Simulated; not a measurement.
# VSe2: levels along high-symmetry lines

```yaml
crystal:
  lattice:
    - [3.35500, 0.00000, 0.00000]
    - [-1.67750, 2.90552, 0.00000]
    - [0.00000, 0.00000, 6.13400]
  atoms:
    - { symbol: V, position: [0.00000, 0.00000, 0.00000] }
    - { symbol: Se, position: [0.33333, 0.66667, 0.25000] }
    - { symbol: Se, position: [0.66667, 0.33333, 0.75000] }
```

Atom numbers follow the list: V1, Se2, Se3.

Conventional cell: a = 3.355 Å, b = 3.355 Å, c = 6.134 Å, α = 90.00°, β = 90.00°, γ = 120.00°. Around V (atom 1) lie 6 Se at 2.47 Å. Around Se (atom 2) lie 3 V at 2.47 Å.

The cell is COD entry 1538289, as deposited and not checked against the literature; nothing was relaxed. It differs from other determinations.

Other magnetic orders may lie lower; this is the state that the run reached.

Method: DFT, PBE, all-electron LAPW, scalar-relativistic.

Settings: a Γ-centred 14×14×7 k mesh, Fermi–Dirac smearing of 0.05 eV, basis error target 0.5 meV/atom, spin-polarised from start moments V1 1.5 μB, ending with a cell moment of 0.62 μB.

Points in fractions of the reciprocal vectors of this cell: Γ (0, 0, 0), M (0.5, 0, 0), K (0.333, 0.333, 0), A (0, 0, 0.5), L (0.5, 0, 0.5), H (0.333, 0.333, 0.5). The path joins them by straight lines in the order Γ–M–K–Γ–A–L–H–A–L; legs that retrace an earlier one aren't tabulated. Energies are in eV from the Fermi level.

Q: List the spin-down levels at L between -8 and 5.5 eV.

A: -5.91, -5.18, -3.22, -2.67, -1.67, -1.01, -0.57, 1.09, 1.56, 2.96, 3.67, 4.95.

Q: List the spin-down levels at H between -8 and 5.5 eV.

A: -4.77 (×2), -4.43, -3.63, -2.52 (×2), 0.98 (×2), 1.03, 3.03 (×2).

Q: List the spin-up levels at Γ between -8 and 5.5 eV.

A: -6.05, -2.58 (×2), -0.48 (×2), -0.44, -0.36, 0.81 (×2), 3.16 (×2).

Q: What is the band gap?

A: none: bands cross the Fermi level, a metal.

Timing: the run behind this (3 atoms in its input) needed 5.9 min (wall time) on one thread of Arm Neoverse V1. The command was `dft run input.yaml --threads 1 --pin off --max-ram 6144MiB --backend cpu --events-out ev --progress --plain --runs-dir out`. The host was shared, and the program was a development build.
